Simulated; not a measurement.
Computed with an electronic-structure code, DFT PBE, scalar-relativistic, plane waves, PAW. All cells share a 420 eV cutoff and Γ-centred k meshes spaced at most about 0.3 Å⁻¹ (about 0.25 or finer for metals, 2π included). Spin is collinear.

Temperature and zero-point effects are left out.

Question: Order these relaxed structures of NiF2 by energy, lowest first, with the energy over the lowest of them.
1.
(opposed moments near 1.6 μB)
Space group R-3m:H (No. 166). a = 6.164 Å, b = 6.164 Å, c = 15.184 Å, α = 90.00°, β = 90.00°, γ = 120.00°
```csv
atom,site,symmetry,x,y,z
Ni,9d,.2/m,0.3333,0.1667,0.1667
Ni,3a,-3m,0.0000,0.0000,0.0000
F,18h,.m,0.5237,0.0473,0.2442
F,6c,3m,0.0000,0.0000,0.2325
```

2.
(opposed moments near 1.6 μB)
Space group P4_2/mnm (No. 136). a = 4.718 Å, b = 4.718 Å, c = 3.097 Å, α = 90.00°, β = 90.00°, γ = 90.00°
```
atom  site  symmetry       x       y       z
  Ni    2a      m.mm  0.5000  0.5000  0.5000
   F    4g      m.2m  0.3033  0.6967  0.0000
```

3.
(parallel moments up to 1.7 μB)
Space group P4/mmm (No. 123). a = 3.506 Å, b = 3.506 Å, c = 2.615 Å, α = 90.00°, β = 90.00°, γ = 90.00°
```json
{"atom": "Ni", "site": "1a", "symmetry": "4/mmm", "x": "0.0000", "y": "0.0000", "z": "0.0000"}
{"atom": "F", "site": "2e", "symmetry": "mmm.", "x": "0.0000", "y": "0.5000", "z": "0.5000"}
```

Answer: 2 (0 meV/atom), 1 (75 meV/atom), 3 (525 meV/atom). Forms: cell 2 rutile type, P4_2/mnm; cell 1 R-3m; cell 3 P4/mmm. Counting F atoms around Ni (those within 1.25 times the shortest such distance or 1.15 times the sum of covalent radii; the shortest distance is added where it is long for a bond): cell 2 has Ni 6; cell 1 has Ni 6; cell 3 has Ni 8 from 2.2 Å. Origin: cell 1 and cell 3, invented; cell 2, reached from a Materials Project cell.

In such compounds of Ni a zero gap at this level may well be an artefact, since no Hubbard U is applied. The magnetic state reached may not be the lowest. Cells relaxed within their symmetry can be saddle points. Some types were kept out of the candidates beforehand, so the set may lack a known form.
